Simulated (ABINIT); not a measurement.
# Cr2GeC (P6_3/mmc) in ABINIT: reference runs

How does Cr2GeC come out in PBE? The cell is run as given.

All numbers are computed with ABINIT 10.8.3 (patched build); they aren't measurements. Logs are shortened: lines on timing, memory, paths and dates and some standing lists are left out, and cuts for length are marked. The log counts tension as positive stress, the text compression.

### Step 1. The structure

It takes space group P6_3/mmc (No. 194, hexagonal). The conventional cell has a = 2.982 Å, b = 2.982 Å, c = 12.217 Å, α = 90.00°, β = 90.00°, γ = 120.00°. Around Ge (site symmetry -6m2) lie 6 Cr at 2.62 Å and 6 Ge at 2.98 Å. Around Cr (site symmetry 3m) lie 3 C at 2.03 Å. C (site symmetry -3m) has 6 Cr at 2.03 Å as nearest neighbours.

The cell comes from a database or a generator and needn't be the stable form of this composition.

### Step 2. Single point, PBE, collinear spin, ferromagnetic start

run.abi

```
# Pseudopotentials
pp_dirpath "./"
pseudos "Ge.GGA_PBE-JTH.xml, Cr.GGA_PBE-JTH.xml, C.GGA_PBE-JTH.xml"

# Structure
structure "poscar:POSCAR"
natom 8

# Plane-wave basis
ecut 625.861884 eV
pawecutdg 45.0
pawxcdev 0

# k points
kptopt 1
ngkpt 10 10 3
nshiftk 1
shiftk 0.0 0.0 0.0

# Exchange and correlation
ixc 11

# Bands and occupations
nband 59
occopt 3
tsmear 0.05 eV

# Spin
nsppol 2
spinat
     0.0000000000     0.0000000000     0.0000000000
     0.0000000000     0.0000000000     0.0000000000
     0.0000000000     0.0000000000     3.0000000000
     0.0000000000     0.0000000000     3.0000000000
     0.0000000000     0.0000000000     3.0000000000
     0.0000000000     0.0000000000     3.0000000000
     0.0000000000     0.0000000000     0.0000000000
     0.0000000000     0.0000000000     0.0000000000

# SCF cycle
nstep 100
tolvrs 1.0e-9

# Output
iomode 3
prtwf 0
prtden 0
prteig 0
prtebands 0
enunit 2
```

POSCAR

```
Cr2GeC
1.0
    2.9820174295      0.0000000000      0.0000000000
   -1.4910087147      2.5825028484      0.0000000000
    0.0000000000      0.0000000000     12.2174298600
Ge Cr C
2 4 2
Direct
    0.3333333333      0.6666666667      0.7500000000  Ge
    0.6666666667      0.3333333333      0.2500000000  Ge
    0.6666666667      0.3333333333      0.9112248100  Cr
    0.3333333333      0.6666666667      0.0887751900  Cr
    0.3333333333      0.6666666667      0.4112248100  Cr
    0.6666666667      0.3333333333      0.5887751900  Cr
    0.0000000000      0.0000000000      0.0000000000  C
    0.0000000000      0.0000000000      0.5000000000  C
```

Potentials or basis: JTH PAW PBE v2.0.

Launch:

```sh
$ mpirun --bind-to none -np 4 abinit run.abi > log 2>&1
```

run.abo:

```text
.Version 10.8.3 of ABINIT
 Symmetries : space group P6_3/m m c (#194); Bravais hP (primitive hexag.)
================================================================================
 Values of the parameters that define the memory need of the present run
     intxc =       0    ionmov =       0      iscf =      17    lmnmax =      18
     lnmax =       6     mgfft =     100  mpssoang =       3    mqgrid =    6972
     natom =       8  nloc_mem =       2    nspden =       2   nspinor =       1
    nsppol =       2      nsym =      24    n1xccc =       1    ntypat =       3
    occopt =       3   xclevel =       2
       mpw =        3381          nfft =       72900          nkpt =          28
Pmy_natom=         2
 PAW method is used; the additional fine FFT grid is defined by:
   mgfftf=       144    nfftf =    186624
================================================================================
================================================================================

--------------------------------------------------------------------------------
------------- Echo of variables that govern the present computation ------------
--------------------------------------------------------------------------------
 -outvars: echo values of preprocessed input variables --------
            acell      1.0000000000E+00  1.0000000000E+00  1.0000000000E+00 Bohr
              amu      7.26100000E+01  5.19961000E+01  1.20110000E+01
             ecut      2.30000000E+01 Hartree
           enunit           2
              ixc          11
         kptrlatt       10    0    0      0   10    0      0    0    3
          kptrlen      5.63519624E+01
            natom           8
            nband          59
            ngfft          27      27     100
          ngfftdg          36      36     144
             nkpt          28
           nspden           2
           nsppol           2
            nstep         100
             nsym          24
           ntypat           3
           occopt           3
        pawecutdg      4.50000000E+01 Hartree
         pawxcdev           0
           prtden           0
        prtebands           0
           prteig           0
            prtwf           0
            rprim      5.6351962444E+00  0.0000000000E+00  0.0000000000E+00
                      -2.8175981221E+00  4.8802231029E+00  0.0000000000E+00
                       0.0000000000E+00  0.0000000000E+00  2.3087596398E+01
          spgroup         194
           spinat      0.0000000000E+00  0.0000000000E+00  0.0000000000E+00
                       0.0000000000E+00  0.0000000000E+00  0.0000000000E+00
                       0.0000000000E+00  0.0000000000E+00  3.0000000000E+00
                       0.0000000000E+00  0.0000000000E+00  3.0000000000E+00
                       0.0000000000E+00  0.0000000000E+00  3.0000000000E+00
                       0.0000000000E+00  0.0000000000E+00  3.0000000000E+00
                       0.0000000000E+00  0.0000000000E+00  0.0000000000E+00
                       0.0000000000E+00  0.0000000000E+00  0.0000000000E+00
           tolvrs      1.00000000E-09
           tsmear      1.83746611E-03 Hartree
            typat      1  1  2  2  2  2  3  3
           useylm           1
           xangst      3.3333426439E-11  1.7216685656E+00  9.1630723950E+00
                       1.4910087148E+00  8.6083428280E-01  3.0543574650E+00
                       1.4910087148E+00  8.6083428280E-01  1.1132825203E+01
                       3.3333426439E-11  1.7216685656E+00  1.0846046571E+00
                       3.3333426439E-11  1.7216685656E+00  5.0241102729E+00
                       1.4910087148E+00  8.6083428280E-01  7.1933195871E+00
                       2.4830283076E-16  4.7785902058E-17  1.3564071932E-15
                       2.4830283076E-16  4.7785902058E-17  6.1087149300E+00
            xcart      6.2991046809E-11  3.2534820686E+00  1.7315697298E+01
                       2.8175981223E+00  1.6267410343E+00  5.7718990995E+00
                       2.8175981223E+00  1.6267410343E+00  2.1037990641E+01
                       6.2991046809E-11  3.2534820686E+00  2.0496057569E+00
                       6.2991046809E-11  3.2534820686E+00  9.4941924421E+00
                       2.8175981223E+00  1.6267410343E+00  1.3593403956E+01
                       4.6922434642E-16  9.0302267568E-17  2.5632381104E-15
                       4.6922434642E-16  9.0302267568E-17  1.1543798199E+01
             xred      3.3333333333E-01  6.6666666667E-01  7.5000000000E-01
                       6.6666666667E-01  3.3333333333E-01  2.5000000000E-01
                       6.6666666667E-01  3.3333333333E-01  9.1122481000E-01
                       3.3333333333E-01  6.6666666667E-01  8.8775190000E-02
                       3.3333333333E-01  6.6666666667E-01  4.1122481000E-01
                       6.6666666667E-01  3.3333333333E-01  5.8877519000E-01
                       9.2518585385E-17  1.8503717077E-17  1.1102230246E-16
                       9.2518585385E-17  1.8503717077E-17  5.0000000000E-01
            znucl       32.00000   24.00000    6.00000

[... 239 lines left out ...]
   0.38684    0.38684    0.38911    0.38911    0.45415    0.48020    0.54300    0.54300
   0.55582    0.55582    0.59259
      occupation numbers for kpt#   1
   1.00000    1.00000    1.00000    1.00000    1.00000    1.00000    1.00000    1.00000
   1.00000    1.00000    1.00000    1.00000    1.00000    1.00000    1.00000    1.00000
   1.00000    1.00000    1.00000    1.00000    1.00000    1.00000    1.00000    1.00000
   1.00000    1.00000    1.00000    1.00000    1.00000    1.00000    1.00000    1.00000
   1.00000    1.00000    1.00000    1.00000    1.00000    1.00000    1.00000    1.00000
   1.00000    1.00000    1.00000    1.00000    1.00000    1.00000    0.99999    0.99999
   0.05862    0.05862    0.01780    0.01780    0.00000    0.00000    0.00000    0.00000
   0.00000    0.00000    0.00000
 prteigrs : prtvol=0 or 1, do not print more k-points.

 Eigenvalues (hartree) for nkpt=  28  k points, SPIN DOWN:
 kpt#   1, nband= 59, wtk=  0.00333, kpt=  0.0000  0.0000  0.0000 (reduced coord)
  -2.24613   -2.24612   -2.24477   -2.24477   -1.19397   -1.19384   -1.19153   -1.19153
  -1.19152   -1.19152   -1.19026   -1.19026   -1.19026   -1.19026   -1.18607   -1.18594
  -0.52564   -0.52564   -0.52563   -0.52563   -0.52177   -0.52176   -0.52068   -0.52068
  -0.52068   -0.52068   -0.11216   -0.09306   -0.06189   -0.02478    0.12044    0.17751
   0.24386    0.25021    0.25021    0.25167    0.25167    0.30183    0.35446    0.35446
   0.35578    0.35578    0.35850    0.37115    0.37672    0.37672    0.38313    0.38313
   0.40885    0.40885    0.41133    0.41133    0.48259    0.49794    0.55143    0.55143
   0.56715    0.56715    0.59803
      occupation numbers for kpt#   1
   1.00000    1.00000    1.00000    1.00000    1.00000    1.00000    1.00000    1.00000
   1.00000    1.00000    1.00000    1.00000    1.00000    1.00000    1.00000    1.00000
   1.00000    1.00000    1.00000    1.00000    1.00000    1.00000    1.00000    1.00000
   1.00000    1.00000    1.00000    1.00000    1.00000    1.00000    1.00000    1.00000
   1.00000    1.00000    1.00000    1.00000    1.00000    1.00000    1.00000    1.00000
   1.00000    1.00000    1.00000    0.99687    0.93890    0.93890    0.31915    0.31915
   0.00000    0.00000    0.00000    0.00000    0.00000    0.00000    0.00000    0.00000
   0.00000    0.00000    0.00000
 prteigrs : prtvol=0 or 1, do not print more k-points.

 Fermi (or HOMO) energy (eV) =  10.38774   Average Vxc (eV)= -12.24951
 Eigenvalues (   eV  ) for nkpt=  28  k points, SPIN UP:
 kpt#   1, nband= 59, wtk=  0.00333, kpt=  0.0000  0.0000  0.0000 (reduced coord)
 -61.97175  -61.97165  -61.93616  -61.93608  -33.39326  -33.38990  -33.22596  -33.22596
 -33.22589  -33.22589  -33.19263  -33.19263  -33.19242  -33.19242  -33.18887  -33.18551
 -14.29681  -14.29681  -14.29668  -14.29668  -14.19057  -14.19040  -14.16800  -14.16800
 -14.16785  -14.16785   -3.05933   -2.52607   -1.69656   -0.65937    3.13770    4.54318
   6.49036    6.49036    6.53059    6.53059    6.55810    7.71302    8.82017    9.02181
   9.02181    9.04008    9.05792    9.05792    9.67167    9.67167    9.81895    9.81895
  10.52656   10.52656   10.58827   10.58827   12.35794   13.06699   14.77588   14.77588
  15.12472   15.12472   16.12516
 prteigrs : prtvol=0 or 1, do not print more k-points.

 Eigenvalues (   eV  ) for nkpt=  28  k points, SPIN DOWN:
 kpt#   1, nband= 59, wtk=  0.00333, kpt=  0.0000  0.0000  0.0000 (reduced coord)
 -61.12025  -61.12014  -61.08343  -61.08334  -32.48949  -32.48591  -32.42309  -32.42309
 -32.42303  -32.42303  -32.38871  -32.38871  -32.38851  -32.38851  -32.27463  -32.27100
 -14.30333  -14.30333  -14.30319  -14.30319  -14.19802  -14.19785  -14.16846  -14.16846
 -14.16832  -14.16832   -3.05204   -2.53217   -1.68418   -0.67437    3.27722    4.83023
   6.63581    6.80869    6.80869    6.84842    6.84842    8.21329    9.64521    9.64521
   9.68128    9.68128    9.75531   10.09956   10.25114   10.25114   10.42563   10.42563
  11.12545   11.12545   11.19293   11.19293   13.13181   13.54975   15.00511   15.00511
  15.43290   15.43290   16.27331
 prteigrs : prtvol=0 or 1, do not print more k-points.

--- !EnergyTerms
iteration_state     : {dtset: 1, }
comment             : Components of total free energy in Hartree
kinetic             :  7.87673508001971E+01
hartree             :  1.05211796055545E+02
xc                  : -2.71878865157107E+01
Ewald energy        : -3.81965278859982E+02
psp_core            :  2.27964231886260E+01
local_psp           : -3.26014795799326E+02
PAW spherical_terms : -2.39494656768171E+01
internal            : -5.52341856807468E+02
'-kT*entropy'       : -2.41047569963706E-03
total_energy        : -5.52344267283167E+02
total_energy_eV     : -1.50300531977956E+04
...

--- !EnergyTermsDC
iteration_state     : {dtset: 1, }
comment             : '"Double-counting" decomposition of free energy'
band_energy         : -4.87593387139628E+01
Ewald energy        : -3.81965278859982E+02
psp_core            :  2.27964231886260E+01
xc_dc               : -9.83361431029797E+01
PAW spherical_terms : -4.60775241289780E+01
internal            : -5.52341861617277E+02
'-kT*entropy'       : -2.41047569963706E-03
total_energy_dc     : -5.52344272092976E+02
total_energy_dc_eV  : -1.50300533286772E+04
...

--- !EnergyTermsWithPAWCore
iteration_state     : {dtset: 1, }
comment             : 'Components of total free energy, including PAW core contributions'
Total energy        : -8.47772282549793E+03
Total energy DC     : -8.47772283030774E+03
Total energy (eV)   : -2.30690590290994E+05
Total energy DC (eV): -2.30690590421875E+05
...

 Cartesian components of stress tensor (hartree/bohr^3)
  sigma(1 1)=  3.41779721E-04  sigma(3 2)=  0.00000000E+00
  sigma(2 2)=  3.41779723E-04  sigma(3 1)=  0.00000000E+00
  sigma(3 3)=  3.94015137E-04  sigma(2 1)= -7.01755650E-13

-Cartesian components of stress tensor (GPa)         [Pressure= -1.0568E+01 GPa]
- sigma(1 1)=  1.00555065E+01  sigma(3 2)=  0.00000000E+00
- sigma(2 2)=  1.00555066E+01  sigma(3 1)=  0.00000000E+00
- sigma(3 3)=  1.15923256E+01  sigma(2 1)= -2.06463640E-08

== END DATASET(S) ==============================================================
================================================================================

 -outvars: echo values of variables after computation  --------
            acell      1.0000000000E+00  1.0000000000E+00  1.0000000000E+00 Bohr
           etotal     -5.5234427209E+02
            fcart      3.1655995336E-28  1.7242073041E-29 -1.0933814214E-30
                      -6.5701122396E-29  1.7242073048E-29  7.2892094762E-31
                      -6.5701122396E-29  5.1381377679E-28  2.2162700864E-02
                       2.9864146544E-29 -9.3107194453E-29 -2.2162700864E-02
                      -1.6126639134E-28 -2.0345646195E-28  2.2162700864E-02
                      -1.1348375687E-28 -1.7586914507E-28 -2.2162700864E-02
                       2.9864146544E-29 -3.7932560703E-29 -0.0000000000E+00
                       2.9864146544E-29 -3.7932560703E-29 -0.0000000000E+00
            rprim      5.6351962444E+00  0.0000000000E+00  0.0000000000E+00
                      -2.8175981221E+00  4.8802231029E+00  0.0000000000E+00
                       0.0000000000E+00  0.0000000000E+00  2.3087596398E+01
           strten      3.4177972076E-04  3.4177972286E-04  3.9401513736E-04
                       0.0000000000E+00  0.0000000000E+00 -7.0175564981E-13
           xangst      3.3333426439E-11  1.7216685656E+00  9.1630723950E+00
                       1.4910087148E+00  8.6083428280E-01  3.0543574650E+00
                       1.4910087148E+00  8.6083428280E-01  1.1132825203E+01
                       3.3333426439E-11  1.7216685656E+00  1.0846046571E+00
                       3.3333426439E-11  1.7216685656E+00  5.0241102729E+00
                       1.4910087148E+00  8.6083428280E-01  7.1933195871E+00
                       2.4830283076E-16  4.7785902058E-17  1.3564071932E-15
                       2.4830283076E-16  4.7785902058E-17  6.1087149300E+00
             xred      3.3333333333E-01  6.6666666667E-01  7.5000000000E-01
                       6.6666666667E-01  3.3333333333E-01  2.5000000000E-01
                       6.6666666667E-01  3.3333333333E-01  9.1122481000E-01
                       3.3333333333E-01  6.6666666667E-01  8.8775190000E-02
                       3.3333333333E-01  6.6666666667E-01  4.1122481000E-01
                       6.6666666667E-01  3.3333333333E-01  5.8877519000E-01
                       9.2518585385E-17  1.8503717077E-17  1.1102230246E-16
                       9.2518585385E-17  1.8503717077E-17  5.0000000000E-01
 Calculation completed.
```

It took 7 min on 4 MPI ranks of Arm Neoverse V1, shared host; peak memory 1 GiB.

Results:

* Free energy: -15030.0533 eV
* Pressure: -10.6 GPa
* Largest force: 1.140 eV/Å
* Band gap on the k mesh: none (metal or under the smearing width)
* Net moment: 3.12 μB per cell
* Site moments: Ge -0.02; Cr +0.77; C -0.05 μB
* Valence electrons inside the program's atomic spheres: Ge 12.36; Cr 12.17; C 2.44

Forces on the atoms (eV/Å):
```
Ge   0.000  0.000  0.000
Ge   0.000  0.000  0.000
Cr   0.000  0.000  1.140
Cr   0.000  0.000 -1.140
Cr   0.000  0.000  1.140
Cr   0.000  0.000 -1.140
C    0.000  0.000  0.000
C    0.000  0.000  0.000
```

Caveat: forces of over 1 eV/Å show positions far from the minimum, so gaps and moduli don't describe the material at rest.
